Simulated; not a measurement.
# ZrO2: the band gap up the ladder of functionals

An exercise on one series of results from a longer session: the logs are not shown, and one member is left open.

Code: an electronic-structure code. PAW datasets, plane waves. The values are computed, spin-unpolarised, and not measurements.

**The cell**

The cell was relaxed beforehand with r2SCAN.

It is tetragonal, I4_1/amd (No. 141); a = 4.014 Å, c = 10.695 Å in the conventional setting, 14.36 Å³ an atom. Near Zr stand 6 O at 2.07–2.15 Å; near O stand 3 Zr at 2.07–2.15 Å.

As a file:

```
CELL_PARAMETERS angstrom
-2.00694 2.00694 5.34754
2.00694 -2.00694 5.34754
2.00694 2.00694 -5.34754
ATOMIC_POSITIONS crystal
Zr 0.00000 0.00000 0.00000
Zr 0.75000 0.25000 0.50000
O 0.79863 0.79863 0.00000
O 0.20137 0.20137 0.00000
O 0.95137 0.45137 0.50000
O 0.54863 0.04863 0.50000
```

The first run:

File input.yaml:

```yaml
crystal:
  lattice:
    - [-2.0069437392, 2.0069437392, 5.3475412345]
    - [2.0069437392, -2.0069437392, 5.3475412345]
    - [2.0069437392, 2.0069437392, -5.3475412345]
  atoms:
    - { symbol: Zr, position: [0.0, 0.0, 0.0] }
    - { symbol: Zr, position: [0.75, 0.25, 0.5] }
    - { symbol: O, position: [0.7986262214, 0.7986262214, 0.0] }
    - { symbol: O, position: [0.2013737786, 0.2013737786, 0.0] }
    - { symbol: O, position: [0.9513737786, 0.4513737786, 0.5] }
    - { symbol: O, position: [0.5486262214, 0.0486262214, 0.5] }
kpoints:
  mp_grid: { grid: [10, 10, 10] }
  band_path:
    path:
      - [[0.0, 0.0, 0.0], [-6.251316027652e-18, 6.251316027652e-18, 0.5], [0.25, 0.25, 0.25], [4.786725242967e-17, 0.5, -4.786725242967e-17], [0.0, 0.0, 0.0], [0.5, 0.5, -0.5], [0.2852129265352, 0.7147870734648, -0.2852129265352]]
      - [[-0.2852129265352, 0.2852129265352, 0.2852129265352], [0.0, 0.0, 0.0]]
      - [[-6.251316027652e-18, 6.251316027652e-18, 0.5], [-0.07042585307043, 0.07042585307043, 0.5]]
      - [[0.5, 0.5, -0.07042585307043], [0.5, 0.5, -0.5]]
    npoints: 10
hamiltonian:
  xc: pbe
scf:
  occupations: { method: fermi_dirac, width: 0.02 }
  n_extra_bands: 5
output:
  forces: true
  stress: true
  eigenvalues: true
```

The run is started by

```sh
> dft run input.yaml --threads 4 --pin off --max-ram 6451MiB --backend cpu --events-out ev --progress --plain --runs-dir out
```

Steps of the session up to this table: PBE band path; r2SCAN; Single point with HSE06; Single point with PBE+SOC; PBE0 at the same geometry.

One of the session's tables, all rows but one given; the rest of the session is left out.

| level | gap (eV) |
| --- | --- |
| PBE | 3.94 |
| r2SCAN | ? |
| HSE06 | 5.55 |
| PBE+SOC | 3.94 |
| PBE0 | 6.30 |

Estimate the missing values for r2SCAN.

**Answer.** gap (eV): 4.49. In the column «gap (eV)» it lies between PBE+SOC (3.94) and HSE06 (5.55).

Meshes: PBE 10×10×10, r2SCAN 10×10×10, HSE06 6×6×6, PBE+SOC 10×10×10, PBE0 6×6×6

Against HSE06, PBE is short by 1.61 eV, at 71 % of it, and r2SCAN 81 %. PBE0 lies 0.75 eV above HSE06, which differs from it by screening the long-range exchange.

Limits of these values: Warnings in the runs' records: stress scf threshold loose, stress exchange threshold loose.

Time and hardware: 5 timed runs behind this (inputs of 6 atoms) took 1.5 to 80 s of wall time each (median 12 s), on 4 threads of AMD EPYC 9R45 (Zen 5). For example: PBE band structure, 1.5 s; r2SCAN single point, 3.7 s; PBE0 single point, 77 s; HSE06 single point, 80 s. This isn't a like-for-like benchmark. The hosts were shared, so the times are rough. The program was a development build.
